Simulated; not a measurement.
Gradients around a point defect in BN with Mn replacing B

Defect: Mn replacing B, neutral cell, 54 atoms; a supercell of BN (zinc blende type, F-43m) built from a Materials Project structure (computed, not necessarily an observed phase), with the ions relaxed around the defect (PBE).

Space group F-43m (No. 216); a = 10.8780 Å.

```csv
site,Wyckoff,site symmetry,x,y,z
Mn,4a,-43m,0.0000,0.0000,0.0000
B2,48h,..m,0.1686,0.9988,0.1686
B5,16e,.3m,0.3334,0.8334,0.1666
B9,16e,.3m,0.6666,0.6666,0.3334
B15,24f,2.mm,0.5000,0.6667,0.5000
N28,16e,.3m,0.0935,0.9065,0.0935
N29,24g,2.mm,0.2500,0.9168,0.2500
N33,48h,..m,0.5831,0.7500,0.4169
N41,16e,.3m,0.4166,0.5834,0.4166
N54,4c,-43m,0.7500,0.2500,0.7500
```

One atom of each set is listed; the run and its k-mesh use a cell of 54 atoms with edges of 7.69, 7.69, 7.69 Å.

All values are calculated (DFT, PBE, plane waves and PAW, scalar-relativistic, collinear spin, 420 eV cutoff, Γ-centred 3×3×3 k-points, Fermi–Dirac smearing 0.01 eV), not measured. Start moments as typed (μB): 4 on each Mn, none on the rest.

C_Q = eQV_zz/h, which is 24.18 MHz for Q = 1 b and V_zz = 10²¹ V/m²; η = (V_xx − V_yy)/V_zz.

Moments used: Q(55Mn) = 330.0 mb; Q(14N) = 20.44 mb; Q(11B) = 40.59 mb.

**Question.** List the sites by distance from the defect with their parameters.

**Answer.** The start moments die out, and the cell ends without spin.

```csv
site,atoms alike,distance (Å),to the next image (Å),V_zz (10²¹ V/m²),η,C_Q (MHz)
Mn,1,0.00,7.69,0.00,–,0
N28,4,1.76,6.34,-2.40,0.00,-1.18
B2,12,2.59,5.10,0.25,0.34,0.243
N33,12,3.01,5.36,0.26,0.51,0.130
B15,6,3.63,5.73,-0.038,0.52,-0.037
N29,6,3.95,3.95,-0.92,0.02,-0.456
B5,4,4.44,4.44,-0.031,0.00,-0.030
N54,1,4.71,4.71,0.00,–,0
```

The nearest sites are listed, then the nearest (where missing) and the farthest of each element: 8 of 10 sites, with |V_zz| up to 0.055 on the others.

In the pure host every site is cubic and has no gradient, so all of these come from the defect and its images; values under about 0.05 can also be noise of the relaxation.

The impurity has 4 N at 1.76 Å.

The defect repeats with the cell of 54 atoms, so it feels its images. N29, B5 and N54 lie about as near to a second image as to the first, so V_zz and η there (zeros too) aren't those beside a lone defect. The relaxation keeps the site symmetry -43m of the start, so the impurity can't leave its site; a start off the site could end lower. With a gap of 0.9 eV on this mesh, small gradients can still move by 0.1 × 10²¹ V/m² or more as the k-mesh gets denser. The cell keeps the host's lattice, and with the defect in it the PBE pressure is 10 GPa.

The run behind this (54 atoms in its input) took 5.6 min of wall time on one thread of Arm Neoverse V2. Command: `dft run input.yaml --threads 1 --pin off --max-ram 3072MiB --backend cpu --events-out ev --progress --plain --runs-dir out`. The machine was shared with other jobs. The program was a development build.
